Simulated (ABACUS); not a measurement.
# AgBr (Fm-3m) in ABACUS: notebook

Runs on AgBr. Level: LDA. Tasks: equation of state.

Everything below comes from runs of ABACUS 3.10.1. Logs are shortened: lines on timing, memory, paths and dates and some standing lists are left out, and cuts for length are marked.

**1. The crystal as given**

The structure is cubic, space group Fm-3m (No. 225). The conventional cell has a = 5.740 Å, b = 5.740 Å, c = 5.740 Å, α = 90.00°, β = 90.00°, γ = 90.00°. Around Ag (site symmetry m-3m) lie 6 Br at 2.87 Å. Br (site symmetry m-3m) is surrounded by 6 Ag at 2.87 Å.

**2. Equation of state, LDA, 22.22 Å³/atom (volume scaled by 0.94)**

Input file INPUT:

```
INPUT_PARAMETERS
suffix              AgBr
calculation         scf
basis_type          pw
pseudo_dir          ./
symmetry            1
dft_functional      pz
ecutwfc             87
pseudo_rcut         7
nspin               1
nbands              17
ks_solver           dav
smearing_method     fd
smearing_sigma      0.00367493
scf_thr             1e-08
scf_nmax            100
mixing_type         broyden
mixing_beta         0.7
cal_force           1
cal_stress          1
kpar                4
```

Input file STRU:

```
ATOMIC_SPECIES
Ag 107.8682 Ag.upf
Br 79.9040 Br.upf

LATTICE_CONSTANT
1.8897261246

LATTICE_VECTORS
0.0000000000 2.8115590699 2.8115590699
2.8115590699 0.0000000000 2.8115590699
2.8115590699 2.8115590699 0.0000000000

ATOMIC_POSITIONS
Cartesian

Ag
0.0
1
0.0000000000 0.0000000000 0.0000000000 1 1 1

Br
0.0
1
2.8115590699 2.8115590699 2.8115590699 1 1 1
```

Input file KPT:

```
K_POINTS
0
Gamma
6 6 6 0 0 0
```

Potentials or basis: PseudoDojo NC SR 0.4.1 LDA standard, plane waves.

Launch:

```
$ OMP_NUM_THREADS=1 mpirun -np 4 abacus > log
```

running log:

```text
ABACUS v3.10.1

               Atomic-orbital Based Ab-initio Computation at UStc

 ------------------------------------------------------------------------------------

 READING GENERAL INFORMATION
                           global_out_dir = OUT.AgBr/
                           global_in_card = INPUT
                               pseudo_dir = ./
                              orbital_dir =
                                    DSIZE = 4
                                    GSIZE = 1

 READING UNITCELL INFORMATION
                                    ntype = 2
                  lattice constant (Bohr) = 1.88973
              lattice constant (Angstrom) = 1

 READING ATOM TYPE 1
                               atom label = Ag
                      L=0, number of zeta = 1
                      L=1, number of zeta = 1
                      L=2, number of zeta = 1
             number of atom for this type = 1

 READING ATOM TYPE 2
                               atom label = Br
                      L=0, number of zeta = 1
                      L=1, number of zeta = 1
                      L=2, number of zeta = 1
             number of atom for this type = 1

                        TOTAL ATOM NUMBER = 2
CARTESIAN COORDINATES ( UNIT =       1.889726124600 Bohr ).
    atom                   x                   y                   z     mag                  vx                  vy                  vz
tauc_Ag1            0.0000000000        0.0000000000        0.0000000000  0.0000        0.0000000000        0.0000000000        0.0000000000
tauc_Br1            2.8115590699        2.8115590699        2.8115590699  0.0000        0.0000000000        0.0000000000        0.0000000000

                          Volume (Bohr^3) = 299.963
                             Volume (A^3) = 44.4499

 Lattice vectors: (Cartesian coordinate: in unit of a_0)
                   +0            +2.81156            +2.81156
             +2.81156                  +0            +2.81156
             +2.81156            +2.81156                  +0
 Reciprocal vectors: (Cartesian coordinate: in unit of 2 pi/a_0)
            -0.177837           +0.177837           +0.177837
            +0.177837           -0.177837           +0.177837
            +0.177837           +0.177837           -0.177837
 The esolver type has been set to : ksdft_pw

                PAO radial cut off (Bohr) = 7

 Read in pseudopotential file is Ag.upf
                     pseudopotential type = NC
          exchange-correlation functional = SLAPWNOGXNOGC
                 nonlocal core correction = 1
                        valence electrons = 19
                                     lmax = 2
                           number of zeta = 4
                     number of projectors = 6
                           L of projector = 0
                           L of projector = 0
                           L of projector = 1
                           L of projector = 1
                           L of projector = 2
                           L of projector = 2
 XC functional updated to : pz
          exchange-correlation functional = PZ
                PAO radial cut off (Bohr) = 7

 Read in pseudopotential file is Br.upf
                     pseudopotential type = NC
          exchange-correlation functional = SLAPWNOGXNOGC
                 nonlocal core correction = 1
                        valence electrons = 7
                                     lmax = 2
                           number of zeta = 2
                     number of projectors = 6
                           L of projector = 0
                           L of projector = 0
                           L of projector = 1
                           L of projector = 1
                           L of projector = 2
                           L of projector = 2
 XC functional updated to : pz
          exchange-correlation functional = PZ
     initial pseudo atomic orbital number = 14

 SETUP THE ELECTRONS NUMBER
            electron number of element Ag = 19
      total electron number of element Ag = 19
            electron number of element Br = 7
      total electron number of element Br = 7
            AUTOSET number of electrons:  = 26
                           occupied bands = 13
                                   NBANDS = 17
                                   NLOCAL = 18

%%%%%%%%%%%%%%%%%%%%%%%%%%%%%%%%%%%%%%%%%%%%%%%%%%%%%%%%%%%%%%%%%%%%%%%%%%%%%%%%%%%%%%%%%%%%%%%%%%%%%%%%%%
 Warning: the number of valence electrons in pseudopotential > 11 for Ag: [Kr] 4d10 5s1
 Pseudopotentials with additional electrons can yield (more) accurate outcomes, but may be less efficient.
 If you're confident that your chosen pseudopotential is appropriate, you can safely ignore this warning.
%%%%%%%%%%%%%%%%%%%%%%%%%%%%%%%%%%%%%%%%%%%%%%%%%%%%%%%%%%%%%%%%%%%%%%%%%%%%%%%%%%%%%%%%%%%%%%%%%%%%%%%%%%

 SETUP THE PLANE WAVE BASIS
 energy cutoff for charge/potential (unit:Ry) = 348
            fft grid for charge/potential = [ 45, 45, 45 ]
                        fft grid division = [ 1, 1, 1 ]
        big fft grid for charge/potential = [ 45, 45, 45 ]
[... 58 lines left out ...]
                             BRAVAIS TYPE = 2
                     BRAVAIS LATTICE NAME = 02. Cubic I (body-centered)
                                    ibrav = 2
                       right hand lattice = 1
(for k-lattice: )
                             BRAVAIS TYPE = 2
                     BRAVAIS LATTICE NAME = 02. Cubic I (body-centered)
                                    ibrav = 2
                       right hand lattice = 1
                        ROTATION MATRICES = 48
                               nkstot_ibz = 16
K-POINTS REDUCTION ACCORDING TO SYMMETRY
     IBZ    DIRECT_X    DIRECT_Y    DIRECT_Z  WEIGHT  ibz2bz
       1  0.00000000  0.00000000  0.00000000  0.0046       0
       2  0.16666667  0.16666667  0.16666667  0.0370       1
       3  0.33333333  0.33333333  0.33333333  0.0370       2
       4  0.50000000  0.50000000  0.50000000  0.0185       3
       5  0.16666667  0.16666667  0.00000000  0.0278       7
       6  0.33333333  0.33333333  0.16666667  0.1111       8
[... 8 lines left out ...]
      15  0.50000000  0.33333333 -0.33333333  0.1111      52
      16  0.50000000  0.33333333 -0.16666667  0.0556      58

                               nkstot now = 16
[... K-POINTS DIRECT COORDINATES: 16 rows ...]

           k-point number in this process = 4
       minimum distributed K point number = 4
[... stars of the k points ...]

[... K-POINTS CARTESIAN COORDINATES: 4 rows ...]

[... K-POINTS DIRECT COORDINATES: 4 rows ...]

 SETUP PLANE WAVES FOR WAVE FUNCTIONS
     energy cutoff for wavefunc (unit:Ry) = 87
              fft grid for wave functions = [ 45, 45, 45 ]
                    number of plane waves = 4909
                         number of sticks = 379

 PARALLEL PW FOR WAVE FUNCTIONS
     PROC   COLUMNS(POT)             PW
        1            379           4909
 --------------- sum -------------------
        1            379           4909

 SETUP NONLOCAL PSEUDOPOTENTIALS IN PLANE WAVE BASIS
 Ag non-local projectors:
 projector 1 L=0
 projector 2 L=0
 projector 3 L=1
 projector 4 L=1
 projector 5 L=2
 projector 6 L=2
 Br non-local projectors:
 projector 1 L=0
 projector 2 L=0
 projector 3 L=1
 projector 4 L=1
 projector 5 L=2
 projector 6 L=2
      TOTAL NUMBER OF NONLOCAL PROJECTORS = 36

 Init Non-Local PseudoPotential table :
 Init Non-Local-Pseudopotential done.

                                     npwx = 4140

 Make real space PAO into reciprocal space.
       max mesh points in Pseudopotential = 701
     dq(describe PAO in reciprocal space) = 0.01
                                    max q = 1124

 number of pseudo atomic orbitals for Ag is 4
WARNING: norm of atomic wavefunction # 3 of atomic type Ag is 0.999967, renormalized
WARNING: norm of atomic wavefunction # 4 of atomic type Ag is 0.995331, renormalized

 number of pseudo atomic orbitals for Br is 2
WARNING: norm of atomic wavefunction # 1 of atomic type Br is 0.999998, renormalized
WARNING: norm of atomic wavefunction # 2 of atomic type Br is 0.999802, renormalized

 -------------------------------------------
 SELF-CONSISTENT
 -------------------------------------------
                                 init_chg = atomic

 PW ALGORITHM --------------- ION=   1  ELEC=   1--------------------------------
 Notice: Threshold on eigenvalues was too large.
 hsover_error=0.26 > DRHO=0.0274153
 Origin diag ethr = 0.01
 New diag ethr = 0.000105444

 Density error is 0.0287940845341
                          Error Threshold = 0.000105443571897
----------------------------------------------------------
     Energy           Rydberg                 eV
----------------------------------------------------------
 E_KohnSham     -341.5432729166      -4646.9346252352
 E_Harris       -344.0456717897      -4680.9815085773
 E_Fermi        0.6907518627         9.3981612362
----------------------------------------------------------
[... 63 lines left out ...]
 Density error is 1.28371756241e-09
                          Error Threshold = 3.92359763229e-11
----------------------------------------------------------
     Energy           Rydberg                 eV
----------------------------------------------------------
 E_KohnSham     -341.5546721246      -4647.0897194158
 E_KS(sigma->0) -341.5546580697      -4647.0895281897
 E_Harris       -341.5550293291      -4647.0945794335
 E_band         -25.6062226632       -348.3905324764
 E_one_elec     -182.4023800560      -2481.7116975232
 E_Hartree      101.4544981398       1380.3592624314
 E_xc           -56.4254044040       -767.7070118487
 E_Ewald        -204.1813576946      -2778.0298900232
 E_entropy(-TS) -0.0000281097        -0.0003824521
 E_descf        0.0000000000         0.0000000000
 E_exx          0.0000000000         0.0000000000
 E_Fermi        0.6800458679         9.2524987051
----------------------------------------------------------

 charge density convergence is achieved
 final etot is -4647.0897194 eV
 EFERMI = 9.2524987051 eV

 STATE ENERGY(eV) AND OCCUPATIONS    NSPIN == 1
 1/4 kpoint (Cartesian) = 0.0000 0.0000 0.0000 (4111 pws)
       1       -81.2309     0.00925926
       2       -44.8227     0.00925926
       3       -44.8227     0.00925926
       4       -44.8227     0.00925926
       5       -6.56007     0.00925926
       6        5.86112     0.00925926
[... 9 lines left out ...]
      16        18.8444    4.48717e-86
[... 45 lines left out ...]
       5       -6.01167      0.0370370
       6        3.10408      0.0370370
[... 9 lines left out ...]
      16        15.4644    4.09742e-56
      17        15.7533    1.26937e-58

------------------------------------------------------------------------------------------
 TOTAL-FORCE (eV/Angstrom)
------------------------------------------------------------------------------------------
                       Ag1         0.0000000000         0.0000000000         0.0000000000
                       Br1         0.0000000000         0.0000000000         0.0000000000
------------------------------------------------------------------------------------------

----------------------------------------------------------------
 TOTAL-STRESS (KBAR)
----------------------------------------------------------------
       -12.6006813867         0.0000000000         0.0000000000
         0.0000000000       -12.6006813867        -0.0000000000
         0.0000000000        -0.0000000000       -12.6006813867
----------------------------------------------------------------
 TOTAL-PRESSURE: -12.600681 KBAR

 --------------------------------------------
 !FINAL_ETOT_IS -4647.0897194158051207 eV
 --------------------------------------------
```

Run time: 6.3 s. Hardware: 4 MPI ranks of AMD EPYC 7R43 (Zen 3), shared host; peak memory 0.36 GiB.

Results:

| Property | Result |
| --- | --- |
| Free energy | -4647.0897 eV |
| Pressure | -1.3 GPa |
| Band gap on the k mesh | 0.37 eV, indirect (least direct gap 2.53 eV) |

**3. Equation of state, LDA, 23.17 Å³/atom (volume scaled by 0.98)**

INPUT is that of step 2.

Input file STRU:

```
ATOMIC_SPECIES
Ag 107.8682 Ag.upf
Br 79.9040 Br.upf

LATTICE_CONSTANT
1.8897261246

LATTICE_VECTORS
0.0000000000 2.8508866679 2.8508866679
2.8508866679 0.0000000000 2.8508866679
2.8508866679 2.8508866679 0.0000000000

ATOMIC_POSITIONS
Cartesian

Ag
0.0
1
0.0000000000 0.0000000000 0.0000000000 1 1 1

Br
0.0
1
2.8508866679 2.8508866679 2.8508866679 1 1 1
```

KPT is that of step 2.

Potentials or basis: PseudoDojo NC SR 0.4.1 LDA standard, plane waves.

Launch:

```
$ OMP_NUM_THREADS=1 mpirun -np 4 abacus > log
```

Run time: 6.7 s. Hardware: 4 MPI ranks of AMD EPYC 7R43 (Zen 3), shared host; peak memory 0.36 GiB.

Results (log left out):

- Free energy: -4647.0622 eV
- Pressure: -3.4 GPa
- Band gap on the k mesh: 0.37 eV, indirect (least direct gap 2.38 eV)

**4. Equation of state, LDA, 24.12 Å³/atom (volume scaled by 1.02)**

INPUT is that of step 3.

Input file STRU:

```
ATOMIC_SPECIES
Ag 107.8682 Ag.upf
Br 79.9040 Br.upf

LATTICE_CONSTANT
1.8897261246

LATTICE_VECTORS
0.0000000000 2.8891581698 2.8891581698
2.8891581698 0.0000000000 2.8891581698
2.8891581698 2.8891581698 0.0000000000

ATOMIC_POSITIONS
Cartesian

Ag
0.0
1
0.0000000000 0.0000000000 0.0000000000 1 1 1

Br
0.0
1
2.8891581698 2.8891581698 2.8891581698 1 1 1
```

KPT is that of step 3.

Launch:

```
$ OMP_NUM_THREADS=1 mpirun -np 4 abacus > log
```

Run time: 6.9 s. Hardware: 4 MPI ranks of AMD EPYC 7R43 (Zen 3), shared host; peak memory 0.4 GiB.

Results (log left out):

| Property | Result |
| --- | --- |
| Free energy | -4647.0129 eV |
| Pressure | -5.0 GPa |
| Band gap on the k mesh | 0.37 eV, indirect (least direct gap 2.24 eV) |

**5. Equation of state, LDA, 25.06 Å³/atom (volume scaled by 1.06)**

INPUT is that of step 4.

Input file STRU:

```
ATOMIC_SPECIES
Ag 107.8682 Ag.upf
Br 79.9040 Br.upf

LATTICE_CONSTANT
1.8897261246

LATTICE_VECTORS
0.0000000000 2.9264417423 2.9264417423
2.9264417423 0.0000000000 2.9264417423
2.9264417423 2.9264417423 0.0000000000

ATOMIC_POSITIONS
Cartesian

Ag
0.0
1
0.0000000000 0.0000000000 0.0000000000 1 1 1

Br
0.0
1
2.9264417423 2.9264417423 2.9264417423 1 1 1
```

KPT is that of step 4.

Launch:

```
$ OMP_NUM_THREADS=1 mpirun -np 4 abacus > log
```

Wall time 6.8 s (4 MPI ranks of AMD EPYC 7R43 (Zen 3), shared host); peak memory 0.4 GiB.

Results (log left out):

| Item | Value |
| --- | --- |
| Free energy | -4646.9470 eV |
| Pressure | -6.2 GPa |
| Band gap on the k mesh | 0.39 eV, indirect (least direct gap 2.12 eV) |

**6. Equation of state, LDA**

Potentials or basis: PseudoDojo NC SR 0.4.1 LDA standard, plane waves.

No new run: the results of the series are fitted here.

Results:

```
Equilibrium volume : 21.77 Å³/atom (rough: see the caveat)
Bulk modulus       : 63 GPa (rough)
```

Energy against volume, from the lowest point:
```tsv
volume (Å³/atom)	energy (meV/atom)
22.225	0.00
23.171	13.76
24.116	38.42
25.062	71.36
```

Caveat: the minimum lies near or beyond the end of the volumes run.
